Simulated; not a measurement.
Crystal: HgS.

```
Hg S
1.0
     0.00000    2.92585    2.92585
     2.92585    0.00000    2.92585
     2.92585    2.92585    0.00000
Hg S
1 1
Direct
  0.00000 0.00000 0.00000
  0.75000 0.75000 0.75000
```

Measurements of this composition are mostly on another form, of space group No. 152.

Base run:

| Quantity | Value |
| --- | --- |
| Program | unnamed code |
| Functional | PBEsol |
| Potentials or basis | all-electron LAPW, relativistic spinors |
| Cutoff | 249 eV (chosen from the basis error) |
| Basis error allowed | 0.001 eV/atom |
| k mesh | 6 × 6 × 6 |
| Occupations | fermi-dirac, width 0.05 eV |
| Spin | spin-orbit coupling, no magnetisation |

Its results: pressure 0.1 GPa.

**Question.** The run is repeated on the same cell with these changes: potentials or basis from all-electron LAPW, relativistic spinors to all-electron LAPW, scalar-relativistic; spin from spin-orbit coupling, no magnetisation to no spin polarisation. What comes out?

**Answer.** Pressure 0.8 GPa.

Caveats: the k mesh is thin for a metal, which can move the energy by tens of meV per atom (some runs).

Wall-clock times with 2 atoms in the input: PBEsol band structure, 18 s; PBEsol band structure with spin-orbit coupling, 2 min. They ran on one thread of Arm Neoverse V2. Each time covers all that its run computed. The hosts were shared, and the program was a development build.
